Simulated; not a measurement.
**Molecular dynamics of CsSbO$_{2}$**

Input:

```yaml
accuracy: low
crystal:
  lattice:
    - [1.12208, 4.974728, 4.741581]
    - [1.12208, -4.974728, 4.741581]
    - [8.123908, 0.0, 0.0]
  atoms:
    - { symbol: Cs, position: [0.2733059, 0.9766941, 0.375] }
    - { symbol: Cs, position: [0.2266941, 0.5233059, 0.125] }
    - { symbol: Sb, position: [0.7054887, 0.5445113, 0.375] }
    - { symbol: Sb, position: [0.7945113, 0.9554887, 0.125] }
    - { symbol: O, position: [0.1073983, 0.192549, 0.6798128] }
    - { symbol: O, position: [0.057451, 0.1426017, 0.0701872] }
    - { symbol: O, position: [0.3926017, 0.307451, 0.8201872] }
    - { symbol: O, position: [0.442549, 0.3573983, 0.4298128] }
    - { symbol: Cs, position: [0.7733059, 0.4766941, 0.875] }
    - { symbol: Cs, position: [0.7266941, 0.0233059, 0.625] }
    - { symbol: Sb, position: [0.2054887, 0.0445113, 0.875] }
    - { symbol: Sb, position: [0.2945113, 0.4554887, 0.625] }
    - { symbol: O, position: [0.6073983, 0.692549, 0.1798128] }
    - { symbol: O, position: [0.557451, 0.6426017, 0.5701872] }
    - { symbol: O, position: [0.8926017, 0.807451, 0.3201872] }
    - { symbol: O, position: [0.942549, 0.8573983, 0.9298128] }
basis:
  ecutwfc: 420.0
kpoints:
  mp_grid: { grid: [1, 1, 1] }
hamiltonian:
  xc: pbe
  dispersion: d3bj
scf:
  occupations: { method: fermi_dirac, width: 0.05 }
  lower_state_search: "off"
md:
  timestep: 1
  n_steps: 190
  ensemble: npt_langevin
  temperature: 900.0
  initial_velocities: maxwell_boltzmann
  seed: 57102
  friction: 0.02
  pressure: 0.0
  fix_cell: []
```

Launched with:

```bash
$ dft run input.yaml --threads 1 --pin off --max-ram 3072MiB --backend cpu --events-out ev --progress --plain --runs-dir out
```

It starts from an unrelaxed structure (largest force component 0.47 eV/Å).

Output, in part (step lines):

```
md step     0: t =     0.00 fs  T =   843.8 K  F+E_penalty+E_count = -53167.63720903 eV  E_kin = 1.745010 eV  conserved = -53166.35355641 eV  P_inst = 1.8335 GPa  V = 383.2547 Å³  selection 1  (10 SCF iters)
[... lines left out ...]
```

The steps, from the saved trajectory:

```tsv
time (fs)	T (K)	potential energy less start (eV)	conserved less start (meV/atom)	P (GPa)	volume (Å³)
0.0	844	0.000	0.00	1.8	383.3
6.0	949	0.090	-0.01	1.6	382.8
12.0	711	0.335	0.02	0.9	383.2
18.0	586	0.468	0.01	-0.1	385.4
24.0	436	0.572	0.02	-0.5	387.9
30.0	472	0.635	-0.01	-0.3	390.2
36.0	463	0.656	0.01	-0.2	391.1
42.0	496	0.574	0.02	-0.5	391.1
48.0	511	0.505	0.02	-0.5	391.2
54.0	748	0.564	-0.01	-0.6	391.3
60.0	589	0.741	0.01	-0.5	390.9
66.0	593	0.838	0.02	-0.2	391.5
72.0	666	0.914	0.00	-0.1	392.3
78.0	872	0.940	0.01	-0.2	392.5
84.0	770	0.979	0.00	-0.3	392.3
90.0	610	1.030	0.00	-0.2	389.7
96.0	605	1.017	0.02	-0.1	387.1
102.0	940	0.905	-0.03	-0.1	385.9
108.0	773	1.029	-0.04	0.0	384.9
114.0	760	1.445	-0.02	0.8	385.0
120.0	709	1.837	0.05	1.4	388.4
126.0	916	1.643	-0.01	0.9	394.8
132.0	916	1.508	-0.01	0.1	402.1
138.0	799	1.486	0.00	-0.4	407.5
144.0	721	1.568	0.01	-0.9	413.3
150.0	690	1.799	0.02	-1.2	416.7
156.0	797	1.931	0.03	-1.3	419.7
162.0	691	1.984	0.03	-1.1	420.0
168.0	889	1.876	0.02	-0.6	418.7
174.0	908	1.794	0.00	0.1	416.4
180.0	1074	1.858	0.01	0.3	416.5
186.0	1306	1.893	-0.01	0.5	415.9
```

All steps were run. The conserved energy stayed within 0.069 meV per atom of its start (net change -0.038 meV per atom), so the integration is sound. A run of 0.19 ps of so small a system gives no equilibrium averages. Limits of this set-up: coarse k mesh, low accuracy level. The cell's volume went from 383 to 415 Å³.

Mean squared displacements from the first frame to the last, about the centre of mass, the cell's change included: Cs 0.14 Å², Sb 0.23 Å², O 0.33 Å².

Last frame:

```xyz
16
Lattice="1.0077 4.8019 4.7138 1.4014 -4.8294 4.6495 9.1858 -0.3214 -0.1100" Properties=species:S:1:pos:R:3
Cs 5.216 -3.833 5.867
Cs 2.082 -1.702 3.096
Sb 4.961 0.463 5.863
Sb 3.085 -0.760 8.258
O 7.165 -0.737 1.246
O 0.905 0.008 1.076
O 8.097 0.812 3.425
O 5.048 -0.009 3.940
Cs 9.335 1.440 5.691
Cs 6.835 3.493 3.624
Sb 8.474 0.721 0.909
Sb 7.037 -0.781 3.719
O 3.170 -0.403 6.027
O 6.802 -0.561 5.983
O 4.945 -0.139 7.941
O 10.827 0.295 8.143
```

The run took 10 min on 1 thread of Arm Neoverse V1, with other jobs on the host, peak memory 0.53 GiB.
